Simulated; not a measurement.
**LiAg, one cell by several methods**

```yaml
crystal:
  lattice:
    - [3.16800, 0.01584, 0.01584]
    - [0.01584, 3.16800, 0.01584]
    - [0.01584, 0.01584, 3.16800]
  atoms:
    - { symbol: Li, position: [0.00000, 0.00000, 0.00000] }
    - { symbol: Ag, position: [0.50000, 0.50000, 0.50000] }
```

Atom numbers follow the list: Li1, Ag2.

The cell comes from COD entry 9008815, which wasn't checked; take it as a given geometry. The listed cell was then made from it by scaling, straining or moving an atom.

All numbers are computed: DFT, LDA, PAW with the program's default frozen-core files, scalar-relativistic; DFT, LDA, all-electron LAPW, scalar-relativistic.

For PAW: a Γ-centred 13×13×13 k mesh, Fermi–Dirac smearing of 0.05 eV, cutoff 420 eV, no spin polarisation; the PAW files were made with PBE, and the program remakes their frozen cores for this functional. LAPW targets a basis error of 0.5 meV/atom. The runs share mesh, smearing and spin set-up. Plane-wave (PAW) pressures include the program's estimate of the Pulay term.

Stress and pressure are positive in compression.

The change that made this cell: equal xy, yz and zx engineering shear strains of +1 %.

PAW results:

```csv
quantity,PAW
pressure (GPa),-5.16
stress yz (GPa),-0.27
stress xz (GPa),-0.27
stress xy (GPa),-0.27
```

Question: What does LAPW (all electrons) give for the same quantities?

Answer: 
| quantity | LAPW |
| --- | --- |
| pressure (GPa) | -5.15 |
| stress yz (GPa) | -0.27 |
| stress xz (GPa) | -0.27 |
| stress xy (GPa) | -0.27 |

Of two timed runs behind this (inputs of 2 atoms), the shorter needed 4.1 s of wall time and the longer 15 s, on one thread of Intel Xeon 6975P-C (Granite Rapids). Launch command: `dft run input.yaml --threads 1 --pin off --max-ram 3072MiB --backend cpu --events-out ev --progress --plain --runs-dir out`. The hosts were shared with other jobs. The program was a development build.
